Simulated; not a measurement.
The system is NbAl3.

```
CELL_PARAMETERS angstrom
-1.91698 1.91698 4.29245
1.91698 -1.91698 4.29245
1.91698 1.91698 -4.29245
ATOMIC_POSITIONS crystal
Nb 0.00000 0.00000 0.00000
Al 0.25000 0.75000 0.50000
Al 0.75000 0.25000 0.50000
Al 0.50000 0.50000 0.00000
```

The cell comes from a database or a generator and needn't be the stable form of this composition.

Base run:

| Property | Result |
| --- | --- |
| Program | unnamed code |
| Functional | LDA |
| Potentials or basis | built-in PAW |
| Cutoff | 420 eV |
| Density cutoff | 1680 eV |
| k mesh | 7 × 7 × 7 |
| Occupations | fermi-dirac, width 0.05 eV |
| Spin | spin-orbit coupling, no magnetisation |

Its results: band gap on the k mesh none (metal or under the smearing width); pressure -4.0 GPa.

**Question.** After a change of settings the same cell gave: band gap on the k mesh none (metal or under the smearing width); pressure -1.0 GPa. Which change was it?
A. functional from LDA to PBEsol
B. functional from LDA to r2SCAN; cutoff from 420 eV to 500 eV; density cutoff from 1680 eV to 2000 eV
C. k mesh from 7 × 7 × 7 to 10 × 10 × 10; spin from spin-orbit coupling, no magnetisation to no spin polarisation; potential files from those of the base run to others of the same set

**Answer.** A.

PBEsol binds less tightly than LDA, so the same cell stands under more pressure.

Caveats: the PAW data sets come from PBE, with cores solved anew for the run's functional, which leaves a small shift of forces and pressure.

Not every run made on this cell is shown here.

Wall times with 4 atoms in the input: LDA band structure, 7.7 s; LDA band structure with spin-orbit coupling, 44 s; PBEsol band structure with spin-orbit coupling, 48 s; r2SCAN band structure with spin-orbit coupling, 85 s. They ran on one thread of Intel Xeon at 2.3 GHz. Each time covers all that its run computed. The hosts were shared, and the program was a development build.
